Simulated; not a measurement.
SmS: single point with PBE

The system is SmS.

```
CELL_PARAMETERS angstrom
0.00000 2.94000 2.94000
2.94000 0.00000 2.94000
2.94000 2.94000 0.00000
ATOMIC_POSITIONS crystal
Sm 0.50000 0.50000 0.50000
S 0.00000 0.00000 0.00000
```

```yaml
Program: an electronic-structure code
Task: single point
Functional: PBE
Potentials_or_basis: built-in PAW
Cutoff: "420 eV (not typed: the program's choice for these potentials)"
k_mesh: 7 × 7 × 7
Occupations: fermi-dirac, width 0.05 eV
Spin: collinear spin, ferromagnetic start
Starting_moments: "[3.8, 0.0] μB"
Fixed_moment: 3.8 μB
```

```yaml
Pressure: -4.6 GPa
Net_moment: 3.80 μB per cell
Absolute_moment: 4.54 μB per cell
Site_moments: Sm +4.13; S -0.09 μB
```

Run time: 2.5 s on 2 threads of Arm Neoverse V2, with other jobs on the host, peak memory 0.32 GiB.

Caveat: the magnetic or orbital state may not be the lowest; the total moment is fixed, so each spin has its own Fermi level; the thresholds are loose for stress. The state reached can hang on the start; a lower one may exist.
